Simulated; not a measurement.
# Bi under compression and expansion

```
Bi
1.0
     3.48860   -3.13258    0.00000
     3.48860    3.13258    0.00000
    -1.26023    0.00000    3.11355
Bi
2
Direct
  0.24694 0.24694 0.14262
  0.75306 0.75306 0.85738
```

The cell is the one relaxed in the Materials Project (mp-23157), not relaxed further here; entries there can be hypothetical.

No spin–orbit coupling, which matters for the heavy atoms here.

Levels of theory: DFT, r2SCAN, all-electron LAPW, scalar-relativistic; DFT, r2SCAN, PAW with the program's default frozen-core files, scalar-relativistic.

For LAPW: a Γ-centred 9×9×13 k mesh, Fermi–Dirac smearing of 0.05 eV, basis error target 0.25 meV/atom, no spin polarisation. PAW takes a cutoff of 500 eV at this cell (files made with PBE, cores remade for this functional). The runs share mesh, smearing and spin set-up. Plane-wave (PAW) pressures include the program's estimate of the Pulay term.

The cell above is scaled evenly, with fractional coordinates and shape held.

```csv
V/V(cell),V (Å³/atom),"P, LAPW (GPa)","P, PAW (GPa)","free energy over the lowest listed, PAW (meV/atom)"
0.9500,32.325,2.02,2.00,6.6
0.9750,33.175,0.52,0.51,0.0
1.0000,34.026,-0.77,-0.78,0.8
1.0250,34.876,-1.90,-1.91,8.0
1.0500,35.727,-2.88,-2.89,20.8
```

**Question.** What do Birch–Murnaghan fits to the pressures give?

**Answer.** LAPW: V0 = 33.50 Å³/atom, B0 = 52 GPa, B0′ = 4.5; PAW: V0 = 33.50 Å³/atom, B0 = 52 GPa, B0′ = 4.5.

PAW's V0 lies -0.02 % from the all-electron value and its B0 0.0 %. With shape and internal coordinates held, B0 is an upper bound to the relaxed modulus.

Timing: 10 timed runs behind this (inputs of 2 atoms) took 48 s to 2.9 min of wall time each (median 2 min), on one thread (processor not recorded). The program was a development build.
